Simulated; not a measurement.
Predict the output of the script below (Python API).

`naluo2_deck.py`:
```python
"""Single point of NaLuO2 through the engine session."""

import dft as az
import numpy as np

settings = {
    "crystal": {
        "lattice": [
            [1.647014, 0.950904, 5.450603],
            [-1.647014, 0.950904, 5.450603],
            [0.0, -1.901808, 5.450603],
        ],
        "atoms": [
            {"symbol": "Na", "position": [0.0, 0.0, 0.0]},
            {"symbol": "Lu", "position": [0.5, 0.5, 0.5]},
            {"symbol": "O", "position": [0.23628, 0.23628, 0.23628]},
            {"symbol": "O", "position": [0.76372, 0.76372, 0.76372]},
        ],
    },
    "kpoints": {"mp_grid": {"grid": [6, 6, 6]}},
    "hamiltonian": {"xc": "lda"},
    "scf": {"occupations": {"method": "fixed"}},
    "basis": {"ecutwfc": 510},
    "output": {"stress": True, "eigenvalues": True},
}

outcome = az.Session.from_dict(settings).plan(threads=1).execute()
r = outcome.report

for key in ("converged", "n_iterations", "n_electrons", "n_kpoints", "n_pw", "n_symmetry_ops", "free_energy_ev", "fermi_energy_ev"):
    print(f"{key:18s} {r[key]}")

# the stress is positive in compression
print("pressure by term (GPa)")
for term, tensor in r["stress_terms_gpa"].items():
    if np.any(tensor):
        print(f"  {term:28s} {np.trace(np.array(tensor)) / 3:12.3f}")
print(f"  {'total':28s} {np.trace(np.array(r['stress_gpa'])) / 3:12.3f}")
```

```console
$ python naluo2_deck.py
converged          True
n_iterations       7
n_electrons        46.0
n_kpoints          32
n_pw               1311
n_symmetry_ops     12
free_energy_ev     -17076.72136474819
fermi_energy_ev    9.4725609820375
pressure by term (GPa)
  kinetic                          1863.356
  hartree                          3848.492
  ewald                           -5658.953
  local_pseudopotential            -394.557
  nonlocal_pseudopotential         -163.355
  augmentation                      883.983
  nlcc                              -82.807
  xc                               -298.829
  augmentation_tail                  -0.034
  scf_correction                     -0.006
  pulay_correction                    0.013
  total                              -2.697
```

What to keep in mind:
- Absolute energies stand on the zero of these potentials, so only differences at equal settings mean something. A total without «per atom» is that of the cell as typed.
- Under fixed occupations the level called the Fermi level is the highest filled one on the SCF mesh; off the mesh a filled band can lie a little above it.
- An absolute Fermi energy rests on an arbitrary zero of the periodic potential and has no direct meaning.
- Pressure is positive in compression.
- The structure comes from a database of computed cells and needn't be a stable or known phase.
- Hardware and time: 3.2 s on 1 thread of Arm Neoverse V2, with other jobs on the host, peak memory 0.41 GiB.

(Lines on the test bed's own set-up are left out of the output.)
